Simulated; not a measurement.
**What a change of settings does to a run on Na3N**

Structure from Materials Project entry mp-2639 (possibly hypothetical), not relaxed further.

First run: DFT, r2SCAN, all-electron PAW with datasets made for the crystal, scalar-relativistic.

Command: `dft run input.yaml --threads 1 --pin off --max-ram 4096MiB --backend cpu --events-out ev --progress --plain --runs-dir out` The run took about 34 s on 1 thread of a shared machine.

```yaml
crystal:
  lattice:
    - [4.745958, 0.0, 0.0]
    - [0.0, 4.745958, 0.0]
    - [0.0, 0.0, 4.745958]
  atoms:
    - { symbol: Na, position: [0.5, 0.0, 0.0] }
    - { symbol: Na, position: [0.0, 0.0, 0.5] }
    - { symbol: Na, position: [0.0, 0.5, 0.0] }
    - { symbol: "N", position: [0.0, 0.0, 0.0] }
kpoints:
  mp_grid: { grid: [8, 8, 8] }
  band_path:
    path:
      - [0.0, 0.0, 0.0]
      - [0.0, 0.5, 0.0]
      - [0.5, 0.5, 0.0]
      - [0.0, 0.0, 0.0]
      - [0.5, 0.5, 0.5]
      - [0.0, 0.5, 0.0]
      - [0.5, 0.5, 0.5]
      - [0.5, 0.5, 0.0]
    npoints: 8
scf:
  occupations: { method: fermi_dirac, width: 0.03 }
hamiltonian:
  xc: r2scan
  pseudopotentials: { kind: all_electron, datasets: crystal }
output:
  forces: true
  stress: true
  eigenvalues: true
  efg: { contact_densities: true }
```

Result: converged; pressure -0.55 GPa; no gap on the k mesh; 12 SCF iterations.

A second input differs as follows:

```diff
@@ -24,4 +24,6 @@
 scf:
   occupations: { method: fermi_dirac, width: 0.03 }
+  mixing: { algorithm: anderson, beta: 1.0, ndim: 1, preconditioner: none }
+  max_iter: 60
 hamiltonian:
   xc: r2scan
```

Question: What is wrong with it, and what does the program do?

Answer: The fault is mixing far too strong. The run did not converge (59 SCF iterations). The log ends:
```
SCF iter  16: F=—  HF=-15031.215156 eV  |F-HF|=—  |Δ(HF+E_count)|=    8.51e0  Δρ=5.55e-1  dr2=5.27e2  dr2_τ=2.46e0  ethr=9.12e-2  ⟨swp⟩=7.3  Hψ=3665  notcnv=0  defer=1
SCF iter  17: F=—  HF=-15007.455736 eV  |F-HF|=—  |Δ(HF+E_count)|=    2.38e1  Δρ=4.39e-1  dr2=3.86e2  dr2_τ=2.35e0  ethr=9.12e-2  ⟨swp⟩=6.1  Hψ=3660  notcnv=0  defer=2
SCF iter  18: F=—  HF=-14898.120703 eV  |F-HF|=—  |Δ(HF+E_count)|=    1.09e2  Δρ=4.27e-1  dr2=3.45e2  dr2_τ=2.33e0  ethr=9.12e-2  ⟨swp⟩=7.0  Hψ=3604  notcnv=0  defer=4
SCF iter  19: F=—  HF=-15026.775272 eV  |F-HF|=—  |Δ(HF+E_count)|=    1.29e2  Δρ=5.44e-1  dr2=4.80e2  dr2_τ=2.45e0  ethr=9.12e-2  ⟨swp⟩=5.4  Hψ=3453  notcnv=0
SCF iter  20: F=—  HF=-15031.209528 eV  |F-HF|=—  |Δ(HF+E_count)|=    4.43e0  Δρ=5.55e-1  dr2=5.24e2  dr2_τ=2.47e0  ethr=9.12e-2  ⟨swp⟩=7.4  Hψ=3662  notcnv=0  defer=1
SCF iter  21: F=—  HF=-15007.963828 eV  |F-HF|=—  |Δ(HF+E_count)|=    2.32e1  Δρ=4.41e-1  dr2=3.88e2  dr2_τ=2.34e0  ethr=9.12e-2  ⟨swp⟩=6.1  Hψ=3658  notcnv=0  defer=2
SCF iter  22: F=—  HF=-14901.842608 eV  |F-HF|=—  |Δ(HF+E_count)|=    1.06e2  Δρ=4.31e-1  dr2=3.50e2  dr2_τ=2.32e0  ethr=9.12e-2  ⟨swp⟩=7.0  Hψ=3606  notcnv=0  defer=3
SCF iter  23: F=—  HF=-15029.066912 eV  |F-HF|=—  |Δ(HF+E_count)|=    1.27e2  Δρ=5.46e-1  dr2=4.84e2  dr2_τ=2.48e0  ethr=9.12e-2  ⟨swp⟩=5.4  Hψ=3460  notcnv=0
SCF iter  24: F=—  HF=-15033.905158 eV  |F-HF|=—  |Δ(HF+E_count)|=    4.84e0  Δρ=5.56e-1  dr2=5.25e2  dr2_τ=2.50e0  ethr=9.12e-2  ⟨swp⟩=7.4  Hψ=3667  notcnv=0  defer=1
SCF iter  25: F=—  HF=-15006.453535 eV  |F-HF|=—  |Δ(HF+E_count)|=    2.75e1  Δρ=4.42e-1  dr2=3.89e2  dr2_τ=2.24e0  ethr=9.12e-2  ⟨swp⟩=6.1  Hψ=3659  notcnv=0  defer=2
SCF iter  26: F=—  HF=-14902.081605 eV  |F-HF|=—  |Δ(HF+E_count)|=    1.04e2  Δρ=4.32e-1  dr2=3.52e2  dr2_τ=2.22e0  ethr=9.12e-2  ⟨swp⟩=7.0  Hψ=3604  notcnv=0  defer=3
Error: did not converge after 26 iterations: dr2 = 3.52e2 (threshold 1.00e-7), under the density mixer `anderson`; raise `scf.max_iter`, which need not help a stalled SCF, or adjust the mixing (`scf.mixing`) or, under a smearing, its width (`scf.occupations.width`, in either direction: another width is another result); of the 60 iterations of `scf.max_iter` the run's tries on other datasets ahead of this one took 34; this SCF holds its density and magnetisation to the symmetry operations that it keeps, and cannot end on a state that breaks one of them: if the state sought breaks one, re-run with `crystal.symmetry.detect: false`, without `crystal.symmetry.time_reversal: true`, on a non-collinear deck whose state breaks time reversal, with `crystal.symmetry.time_reversal: false` beside it (there exact exchange or a DFT+U term alone can polarise the run; a magnetic state wants starting moments), where the deck allows it (that run may end on another state, and need not converge either); dr2 rose on two iterations running: first take a smaller step (the input reference at `scf.mixing.beta` says which key acts on this run); if it still does not converge, try `scf.mixing.restart: {on_increase: {damp_beta: false}}`, which clears the mixer's history after two rises (`auto`, the default, and `never` keep it); at another step of the mixing, smaller or larger, or under a restart policy an SCF can converge to a state of higher free energy: the input reference at `scf.mixing.restart` says how to compare two converged runs; this run sums exchange and correlation on more points than the dense box has (`basis.xc_grid`), where a deck that converges on the dense box may not converge: try another level (where the key is left out runs that use forces, runs that use the stress, dielectric runs by a finite field, finite-displacement phonons, runs of phonons.displacement_patterns under a GGA or a meta-GGA, phonons by method: dfpt, dielectric runs by the response, runs on support functions, runs on PAW files under a meta-GGA or a hybrid on one, runs at kind: all_electron or under a hybrid on a GGA, runs under a text's formulas of a gradient, and runs on PAW files that evaluate rPW86 or Becke's exchange or LYP's correlation can take a finer level, which can go by the root key accuracy; a number is taken as typed), or, where it is served, `1`, the dense box, on which forces and the stress change with where the atoms sit on the grid; a lower level also moves a field's Born charges, by the response (dielectric, § Limitations, in the input reference) or by a finite field; under a meta-GGA, try another mixer (`scf.mixing.algorithm: broyden`); mind that the stability of the state on which such a run converges can go unchecked at the default of `scf.lower_state_search`; see `basis.xc_grid`, Limitations
```
